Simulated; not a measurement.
# ZrB: phonons and Grüneisen parameters, part 2 of 2

How does the lattice vibrate, and how do the modes shift with volume? Displacements sample a 2×2×2 mesh. Runs: reference run (LAPW); volume scaled by 0.970 (LAPW); volume scaled by 1.030 (LAPW); mode Grüneisen parameters (LAPW). Companion runs by PAW are cited.

DFT PBEsol. Earlier steps stand in the parts before.

**3. Volume scaled by 0.970, LAPW**

Input file input.yaml:

```yaml
crystal:
  lattice:
    - [0.0, 2.40705000251, 2.40705000251]
    - [2.40705000251, 0.0, 2.40705000251]
    - [2.40705000251, 2.40705000251, 0.0]
  atoms:
    - { symbol: Zr, position: [0.0, 0.0, 0.0] }
    - { symbol: B, position: [0.5, 0.5, 0.5] }
kpoints:
  mp_grid: { grid: [12, 12, 12] }
scf:
  occupations: { method: fermi_dirac, width: 0.1 }
hamiltonian:
  xc: pbesol
  pseudopotentials: { kind: all_electron, lapw: { basis_error: 0.001 } }
phonons:
  qmesh: [2, 2, 2]
  qpath:
    path:
      - [0.0, 0.0, 0.0]
      - [0.5, 0.0, 0.5]
      - [0.625, 0.25, 0.625]
      - [0.375, 0.375, 0.75]
      - [0.0, 0.0, 0.0]
      - [0.5, 0.5, 0.5]
      - [0.5, 0.25, 0.75]
      - [0.5, 0.0, 0.5]
    npoints: 6
  temperatures: { t_min: 0, t_max: 1000, t_step: 100 }
```

Command:

```console
dft run input.yaml --threads 2 --pin off --max-ram 6144MiB --backend cpu --events-out ev --progress --plain --runs-dir out
```

The log of the run, cut to the lines that bear on the results:

```text
LAPW: plane waves up to 7.954 Å⁻¹, error target 1.0e-3 eV per atom; small_component_spin mean_spin; B in spheres of 0.983 Å, 5 of its electrons in bands, Dirac shells []; Zr in spheres of 1.352 Å, 30 of its electrons in bands, Dirac shells [] (how accurate: [...]
Pseudopotentials: kind: all_electron
Pseudopotential: Zr, LAPW, valence charge 30, lapw/all_electron/scalar/gaussian/Zr, Koelling and Harmon's equation, gaussian nucleus
Pseudopotential: B, LAPW, valence charge 5, lapw/all_electron/scalar/gaussian/B, Koelling and Harmon's equation, gaussian nucleus
Functional definition: PBEsol
[...]
Crystal: 4 atoms, lattice volume = 55.785 Å³
Basis set: ecut = 241.06778178346408 eV, 489 PW (Γ), FFT grids on a1, a2, −a1+a2+a3, exchange–correlation at level 2
Bands: 44, of which v1, the nominal top of the filled ones, is band 35 counted from 1 (34 counted from 0)
[...]
  symmetry images taken by strict's conditions (phonons.symmetry_images: auto; settled by no image being taken that strict refuses)
  q = [0.0000, 0.0000, 0.0000] (star 1, supercell 1; hermiticity 0.00e0, symmetrization 6.91e-5): -0.00 0.00 0.00 465.89 465.89 465.89
  q = [0.0000, 0.0000, -0.5000] (star 4, supercell 2; hermiticity 8.34e-17, symmetrization 6.27e-16): 209.18 209.18 215.10 444.39 444.39 490.96
  q = [0.0000, -0.5000, -0.5000] (star 3, supercell 1; hermiticity 1.25e-16, symmetrization 6.32e-16): 155.95 155.95 223.20 463.77 463.77 555.47
  joined force constants: q→R imaginary residual 2.78e-17
  density of states and harmonic sums: on the 22×22×22 q-mesh, interpolated from the force constants of a 2×2×2 supercell (no non-analytic term)
  largest difference from the sums on the solved wave vectors: F 6.46e-2 eV, S 9.69e-5 and C_V 3.23e-5 eV/K
[...]
```

Run time: 6.3 min. Hardware: 2 threads of Arm Neoverse V2, shared host; peak memory 1.1 GiB.

Wavenumbers in cm⁻¹ (negative: unstable):

```csv
q,modes
Γ,0.0 0.0 0.0 465.9 465.9 465.9
L,209.2 209.2 215.1 444.4 444.4 491.0
X,155.9 155.9 223.2 463.8 463.8 555.5
```

**4. Volume scaled by 1.030, LAPW**

input.yaml: that of step 3 with these lines changed.

```diff
@@ -2,5 +2,5 @@
   lattice:
-    - [0.0, 2.40705000251, 2.40705000251]
-    - [2.40705000251, 0.0, 2.40705000251]
-    - [2.40705000251, 2.40705000251, 0.0]
+    - [0.0, 2.45569038013, 2.45569038013]
+    - [2.45569038013, 0.0, 2.45569038013]
+    - [2.45569038013, 2.45569038013, 0.0]
   atoms:
```

Command:

```console
dft run input.yaml --threads 2 --pin off --max-ram 6144MiB --backend cpu --events-out ev --progress --plain --runs-dir out
```

The log of the run, cut to the lines that bear on the results:

```text
LAPW: plane waves up to 7.800 Å⁻¹, error target 1.0e-3 eV per atom; small_component_spin mean_spin; B in spheres of 1.003 Å, 5 of its electrons in bands, Dirac shells []; Zr in spheres of 1.379 Å, 28 of its electrons in bands, Dirac shells [] (how accurate: [...]
[... 4 set-up lines as earlier in the session ...]
[...]
Crystal: 4 atoms, lattice volume = 59.235 Å³
Basis set: ecut = 231.80920131159988 eV, 489 PW (Γ), FFT grids on a1, a2, −a1+a2+a3, exchange–correlation at level 2
Bands: 42, of which v1, the nominal top of the filled ones, is band 33 counted from 1 (32 counted from 0)
[...]
  symmetry images taken by strict's conditions (phonons.symmetry_images: auto; settled by no image being taken that strict refuses)
  q = [0.0000, 0.0000, 0.0000] (star 1, supercell 1; hermiticity 7.38e-51, symmetrization 7.09e-5): -0.00 0.00 0.00 424.77 424.77 424.77
  q = [0.0000, 0.0000, -0.5000] (star 4, supercell 2; hermiticity 8.47e-17, symmetrization 7.66e-16): 189.83 189.83 191.11 410.65 410.65 464.99
  q = [0.0000, -0.5000, -0.5000] (star 3, supercell 1; hermiticity 1.19e-16, symmetrization 7.67e-16): 155.00 155.00 210.76 423.53 423.53 512.54
  joined force constants: q→R imaginary residual 2.48e-17
  density of states and harmonic sums: on the 22×22×22 q-mesh, interpolated from the force constants of a 2×2×2 supercell (no non-analytic term)
  largest difference from the sums on the solved wave vectors: F 6.71e-2 eV, S 9.94e-5 and C_V 3.23e-5 eV/K
[...]
```

Wall time 6 min (2 threads of Arm Neoverse V2, shared host); peak memory 1 GiB.

Wavenumbers in cm⁻¹ (negative: unstable):

```csv
q,modes
Γ,0.0 0.0 0.0 424.8 424.8 424.8
L,189.8 189.8 191.1 410.6 410.6 465.0
X,155.0 155.0 210.8 423.5 423.5 512.5
```

**5. Mode Grüneisen parameters, LAPW**

These follow from the three phonon runs above, mode by mode: γ = −d ln ω / d ln V.

```csv
q,wavenumber (cm⁻¹),γ
Γ,445.1 ×3,1.54
L,199.4 ×2,1.62
L,202.9,1.97
L,427.4 ×2,1.32
L,478.0,0.91
X,155.9 ×2,0.10
X,217.2,0.96
X,443.4 ×2,1.51
X,533.5,1.34
```

**6. Side by side**

PAW rows come from companion runs at the same settings.

| run | volume (Å³/atom) | lowest on the mesh (cm⁻¹) | highest on the mesh, without the LO shift (cm⁻¹) | zero-point energy (meV/atom) |
| --- | --- | --- | --- | --- |
| reference run, LAPW | 14.378 | 0.0 | 533.5 | 58.7 |
| volume scaled by 0.970, LAPW | 13.946 | 0.0 | 555.5 | 61.0 |
| volume scaled by 1.030, LAPW | 14.809 | 0.0 | 512.5 | 56.5 |
| reference run, PAW | 14.378 | 0.0 | 533.5 | 58.7 |
| volume scaled by 0.970, PAW | 13.946 | 0.0 | 555.5 | 61.1 |
| volume scaled by 1.030, PAW | 14.809 | 0.0 | 512.5 | 56.5 |

Optical modes at Γ (point group m-3m), without the LO shift:

```csv
cm⁻¹,modes,symmetry,active in,moves most
445.1,3,T1u,infrared,B
```

**7. Summary of results**

What follows sums up all 2 parts.

| quantity | value |
| --- | --- |
| highest mode on the mesh, without the LO shift (LAPW) | 534 cm⁻¹ |
| optical modes at Γ | 445 (T1u) cm⁻¹ |
| mean Grüneisen parameter at 300 K (LAPW) | 1.23 |

**Reading.** No mode on the mesh is unstable; the highest lies at 534 cm⁻¹ by LAPW. Weighted by heat capacity at 300 K the mean Grüneisen parameter of the sampled modes is 1.23, which points to expansion on heating. PAW differs from LAPW by at most 0.1 cm⁻¹. Each set of modes is computed in the harmonic approximation. Cautions: responses of metals move with mesh and smearing.
